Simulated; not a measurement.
**Alloying Co with Fe**

Method: DFT PBE, scalar-relativistic, plane waves, PAW. Run with 420 eV cutoff, 8×9×9 k-mesh, Gaussian smearing of 0.10 eV, collinear spin.

The relaxed crystal:

```xyz
6
Lattice="0.0000 0.0000 -4.0300 -3.7407 -2.1597 0.0000 0.0000 4.3194 0.0000" Properties=species:S:1:pos:R:3 pbc="T T T"
Co   -1.2469    0.7199   -3.0225
Co   -2.4938   -1.4398   -3.0225
Co    0.0000    2.8796   -3.0225
Co   -2.4938    1.4398   -1.0075
Co    0.0000    1.4398   -1.0075
Co   -1.2469    3.5995   -1.0075
```

Fe takes some of the 6 Co sites (atoms counted from 1 in the order above); cell and atoms are relaxed within the symmetry of each ordered start. The mixing energy is per mixed site over the two end members in this structure and cell, which needn't be the stable phases, so a gain doesn't show that the mixture is stable. These are small ordered cells, not random alloys.

**Question.** Give the relaxed cell with Fe on sites 1 2 3 4 5.

**Answer.**
```xyz
6
Lattice="0.0000 0.0000 -4.3554 -3.7578 -2.1696 0.0000 0.0000 4.3391 0.0000" Properties=species:S:1:pos:R:3 pbc="T T T"
Fe   -1.2526    0.7218   -3.2666
Fe   -2.5040   -1.4457   -3.2666
Fe   -0.0012    2.8934   -3.2666
Fe   -2.5052    1.4464   -1.0889
Fe    0.0000    1.4464   -1.0889
Co   -1.2526    3.6160   -1.0889
```
Mixing energy -10.4 meV/site, space group P-62m (189).

Cost: 6 runs of about 25 core-minutes in all, on Intel Xeon Platinum 8488C (Sapphire Rapids) (shared hosts).